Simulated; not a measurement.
Wanted: the native input for a run.

```yaml
Task: relaxation of cell and atoms
Functional: r2SCAN
Potentials_or_basis: built-in PAW
Cutoff: "500 eV (not typed: the program's choice for these potentials)"
k_mesh: 5 × 5 × 5
Occupations: fermi-dirac, width 0.05 eV
Spin: no spin polarisation
```

Crystal: CsAuBr3.

```
CELL_PARAMETERS angstrom
-3.87960 3.87960 5.65395
3.87960 -3.87960 5.65395
3.87960 3.87960 -5.65395
ATOMIC_POSITIONS crystal
Au 0.50000 0.50000 0.00000
Au 0.00000 0.00000 0.00000
Cs 0.25000 0.75000 0.50000
Cs 0.75000 0.25000 0.50000
Br 0.28780 0.28780 0.00000
Br 0.71220 0.71220 0.00000
Br 0.77800 0.22200 0.00000
Br 0.77800 0.77800 0.55600
Br 0.22200 0.77800 0.00000
Br 0.22200 0.22200 0.44400
```

These files were run (other wordings do the same):

input.yaml

```yaml
crystal:
  lattice:
    - [-3.8796, 3.8796, 5.65395]
    - [3.8796, -3.8796, 5.65395]
    - [3.8796, 3.8796, -5.65395]
  atoms:
    - { symbol: Au, position: [0.5, 0.5, 0.0] }
    - { symbol: Au, position: [0.0, 0.0, 0.0] }
    - { symbol: Cs, position: [0.25, 0.75, 0.5] }
    - { symbol: Cs, position: [0.75, 0.25, 0.5] }
    - { symbol: Br, position: [0.2878, 0.2878, 0.0] }
    - { symbol: Br, position: [0.7122, 0.7122, 0.0] }
    - { symbol: Br, position: [0.778, 0.222, 0.0] }
    - { symbol: Br, position: [0.778, 0.778, 0.556] }
    - { symbol: Br, position: [0.222, 0.778, 0.0] }
    - { symbol: Br, position: [0.222, 0.222, 0.444] }
hamiltonian:
  xc: r2scan
  pseudopotentials: { kind: paw }
kpoints:
  mp_grid: { grid: [5, 5, 5] }
scf:
  occupations: { method: fermi_dirac, width: 0.05 }
output:
  forces: true
  stress: true
  eigenvalues: true
relax:
  f_tol: 0.01
  max_steps: 40
  cell: { stress_tol: 0.05 }
```

Potentials or basis: built-in PAW.

Launch:

```console
$ dft run input.yaml --threads 4 --pin off --max-ram 11264MiB --backend cpu --events-out ev --progress --plain --runs-dir out
```

It gave:

```
Relaxed volume                         : 34.90 Å³/atom
Relaxed cell                           : a = 7.959 Å, b = 7.959 Å, c = 7.959 Å, α = 121.34°, β = 121.34°, γ = 87.70°
Space group after relaxing (to 0.05 Å) : I4/mmm (No. 139)
Energy gained by relaxing              : 8.8 meV/atom
Ionic steps                            : 5
Pressure after relaxing                : 0.0 GPa
Largest force after relaxing           : 0.005 eV/Å
Band gap on the k mesh                 : 0.76 eV, direct
```

Caveat: odd divisions of the mesh miss points on the zone boundary, where band edges often lie, so the gap on the mesh can be too wide; the plane-wave basis is chosen anew once the cell has moved, so the energies of steps on either side of that aren't comparable; spin-orbit coupling is left out, which moves the levels of the heavy elements; the PAW data sets come from PBE, with cores solved anew for the run's functional, which leaves a small shift of forces and pressure.

Wall time 49 s on 4 threads of AMD EPYC 7R13 Processor (Zen 3), with other jobs on the host, peak memory 2 GiB.
